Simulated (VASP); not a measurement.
A run of VASP 6.6.1 is set up as follows.

INCAR

```
SYSTEM = LaP
ALGO = Normal
BMIX = 2.0
CSHIFT = 0.1
EDIFF = 1E-6
ENCUT = 500
GGA = PE
ISIF = 2
ISMEAR = 0
IVDW = 11
LASPH = .True.
LCHARG = .False.
LOPTICS = .True.
LREAL = .False.
LWAVE = .False.
NBANDS = 64
NEDOS = 1000
NELM = 100
PREC = Accurate
SIGMA = 0.1
```

Contents of LaP.cif:

```cif
data_LaP
_cell_length_a 6.02500000
_cell_length_b 6.02500000
_cell_length_c 6.02500000
_cell_angle_alpha 90.00000000
_cell_angle_beta 90.00000000
_cell_angle_gamma 90.00000000
_space_group_name_H-M_alt 'Fm-3m'
_space_group_name_Hall '-F 4 2 3'
_space_group_IT_number 225
loop_
_space_group_symop_operation_xyz
'x,y,z'
'-x,-y,-z'
'-y,x,z'
'y,-x,-z'
'-x,-y,z'
'x,y,-z'
'y,-x,z'
'-y,x,-z'
'x,-y,-z'
'-x,y,z'
'-y,-x,-z'
'y,x,z'
'-x,y,-z'
'x,-y,z'
'y,x,-z'
'-y,-x,z'
'z,x,y'
'-z,-x,-y'
'z,-y,x'
'-z,y,-x'
'z,-x,-y'
'-z,x,y'
'z,y,-x'
'-z,-y,x'
'-z,x,-y'
'z,-x,y'
'-z,-y,-x'
'z,y,x'
'-z,-x,y'
'z,x,-y'
'-z,y,x'
'z,-y,-x'
'y,z,x'
'-y,-z,-x'
'x,z,-y'
'-x,-z,y'
'-y,z,-x'
'y,-z,x'
'-x,z,y'
'x,-z,-y'
'-y,-z,x'
'y,z,-x'
'-x,-z,-y'
'x,z,y'
'y,-z,-x'
'-y,z,x'
'x,-z,y'
'-x,z,-y'
'x,y+1/2,z+1/2'
'-x,-y+1/2,-z+1/2'
'-y,x+1/2,z+1/2'
'y,-x+1/2,-z+1/2'
'-x,-y+1/2,z+1/2'
'x,y+1/2,-z+1/2'
'y,-x+1/2,z+1/2'
'-y,x+1/2,-z+1/2'
'x,-y+1/2,-z+1/2'
'-x,y+1/2,z+1/2'
'-y,-x+1/2,-z+1/2'
'y,x+1/2,z+1/2'
'-x,y+1/2,-z+1/2'
[... 41 lines left out ...]
'y+1/2,-x,z+1/2'
'-y+1/2,x,-z+1/2'
'x+1/2,-y,-z+1/2'
'-x+1/2,y,z+1/2'
'-y+1/2,-x,-z+1/2'
'y+1/2,x,z+1/2'
'-x+1/2,y,-z+1/2'
'x+1/2,-y,z+1/2'
'y+1/2,x,-z+1/2'
'-y+1/2,-x,z+1/2'
'z+1/2,x,y+1/2'
'-z+1/2,-x,-y+1/2'
'z+1/2,-y,x+1/2'
'-z+1/2,y,-x+1/2'
'z+1/2,-x,-y+1/2'
'-z+1/2,x,y+1/2'
'z+1/2,y,-x+1/2'
'-z+1/2,-y,x+1/2'
'-z+1/2,x,-y+1/2'
'z+1/2,-x,y+1/2'
'-z+1/2,-y,-x+1/2'
'z+1/2,y,x+1/2'
'-z+1/2,-x,y+1/2'
'z+1/2,x,-y+1/2'
'-z+1/2,y,x+1/2'
'z+1/2,-y,-x+1/2'
'y+1/2,z,x+1/2'
'-y+1/2,-z,-x+1/2'
'x+1/2,z,-y+1/2'
'-x+1/2,-z,y+1/2'
'-y+1/2,z,-x+1/2'
'y+1/2,-z,x+1/2'
'-x+1/2,z,y+1/2'
'x+1/2,-z,-y+1/2'
'-y+1/2,-z,x+1/2'
'y+1/2,z,-x+1/2'
'-x+1/2,-z,-y+1/2'
'x+1/2,z,y+1/2'
'y+1/2,-z,-x+1/2'
'-y+1/2,z,x+1/2'
'x+1/2,-z,y+1/2'
'-x+1/2,z,-y+1/2'
'x+1/2,y+1/2,z'
'-x+1/2,-y+1/2,-z'
'-y+1/2,x+1/2,z'
'y+1/2,-x+1/2,-z'
'-x+1/2,-y+1/2,z'
'x+1/2,y+1/2,-z'
'y+1/2,-x+1/2,z'
'-y+1/2,x+1/2,-z'
'x+1/2,-y+1/2,-z'
'-x+1/2,y+1/2,z'
'-y+1/2,-x+1/2,-z'
'y+1/2,x+1/2,z'
'-x+1/2,y+1/2,-z'
'x+1/2,-y+1/2,z'
'y+1/2,x+1/2,-z'
'-y+1/2,-x+1/2,z'
'z+1/2,x+1/2,y'
'-z+1/2,-x+1/2,-y'
'z+1/2,-y+1/2,x'
'-z+1/2,y+1/2,-x'
'z+1/2,-x+1/2,-y'
'-z+1/2,x+1/2,y'
'z+1/2,y+1/2,-x'
'-z+1/2,-y+1/2,x'
'-z+1/2,x+1/2,-y'
'z+1/2,-x+1/2,y'
'-z+1/2,-y+1/2,-x'
'z+1/2,y+1/2,x'
'-z+1/2,-x+1/2,y'
'z+1/2,x+1/2,-y'
'-z+1/2,y+1/2,x'
'z+1/2,-y+1/2,-x'
'y+1/2,z+1/2,x'
'-y+1/2,-z+1/2,-x'
'x+1/2,z+1/2,-y'
'-x+1/2,-z+1/2,y'
'-y+1/2,z+1/2,-x'
'y+1/2,-z+1/2,x'
'-x+1/2,z+1/2,y'
'x+1/2,-z+1/2,-y'
'-y+1/2,-z+1/2,x'
'y+1/2,z+1/2,-x'
'-x+1/2,-z+1/2,-y'
'x+1/2,z+1/2,y'
'y+1/2,-z+1/2,-x'
'-y+1/2,z+1/2,x'
'x+1/2,-z+1/2,y'
'-x+1/2,z+1/2,-y'
loop_
_atom_site_label
_atom_site_type_symbol
_atom_site_symmetry_multiplicity
_atom_site_Wyckoff_symbol
_atom_site_fract_x
_atom_site_fract_y
_atom_site_fract_z
_atom_site_occupancy
La1 La 4 a 0.0000000000 0.0000000000 0.0000000000 1
P1 P 4 b 0.5000000000 0.0000000000 0.0000000000 1
```

The input KPOINTS:

```
k-points
0
Gamma
  5 5 5
  0 0 0
```

The input POSCAR:

```
La P 
 1.0000000000000000
     6.0250000000000004    0.0000000000000000    0.0000000000000000
     0.0000000000000000    6.0250000000000004    0.0000000000000000
     0.0000000000000000    0.0000000000000000    6.0250000000000004
 La  P  
   4   4
Cartesian
  0.0000000000000000  0.0000000000000000  0.0000000000000000
  0.0000000000000000  3.0125000000000002  3.0125000000000002
  3.0125000000000002  0.0000000000000000  3.0125000000000002
  3.0125000000000002  3.0125000000000002  0.0000000000000000
  3.0125000000000002  0.0000000000000000  0.0000000000000000
  0.0000000000000000  3.0125000000000002  0.0000000000000000
  0.0000000000000000  0.0000000000000000  3.0125000000000002
  3.0125000000000002  3.0125000000000002  3.0125000000000002
```

Potentials or basis: VASP PAW PBE potentials, release 64 (La, P).

Command:

```bash
$ ase convert -i cif -o vasp LaP.cif POSCAR
$ cat potpaw_PBE.64/La/POTCAR potpaw_PBE.64/P/POTCAR > POTCAR
$ mpirun -np 1 vasp_std > vasp.out
```

Estimate the dispersion energy per atom.

-0.262 eV.

Estimate the pressure.

-0.9 GPa.

Dielectric function (mean over the directions given):
| energy (eV) | real part | imaginary part |
| --- | --- | --- |
| 0.26 | 5.30 | 71.61 |
| 0.87 | 0.62 | 5.90 |
| 1.56 | 7.98 | 9.79 |
| 2.26 | 1.73 | 7.26 |
| 2.95 | 6.03 | 9.88 |
| 3.64 | 0.76 | 8.99 |
| 4.25 | -4.77 | 7.33 |
| 4.94 | -3.15 | 3.40 |
| 5.64 | -2.84 | 0.97 |
| 6.33 | -1.54 | 0.24 |
| 7.03 | -0.75 | 0.10 |
| 7.72 | -0.27 | 0.06 |
| 8.33 | 0.03 | 0.05 |
| 9.02 | 0.35 | 0.07 |
| 9.71 | 0.39 | 0.17 |
| 10.41 | 0.30 | 0.23 |
| 11.10 | 0.50 | 0.15 |
| 11.80 | 0.67 | 0.15 |
| 12.40 | 0.56 | 0.07 |
| 13.10 | 0.74 | 0.02 |
| 13.79 | 0.86 | 0.02 |
| 14.48 | 0.98 | 0.02 |
| 15.18 | 1.16 | 0.04 |
| 15.87 | 1.35 | 0.16 |
| 16.48 | 1.40 | 0.70 |
| 17.17 | 1.43 | 0.72 |
| 17.87 | 0.91 | 1.10 |
| 18.56 | 0.29 | 0.87 |
| 19.26 | 0.17 | 0.82 |
| 19.95 | 0.10 | 0.19 |

Caveat: spectra need much finer meshes, so this one isn't converged; independent-particle spectra lack excitons.

Timing: the VASP run behind this (8 atoms in its input) took 3.1 min (wall time) on one MPI rank of Intel Xeon Platinum 8259CL (Skylake/Cascade Lake). The host was shared, so the time is rough.
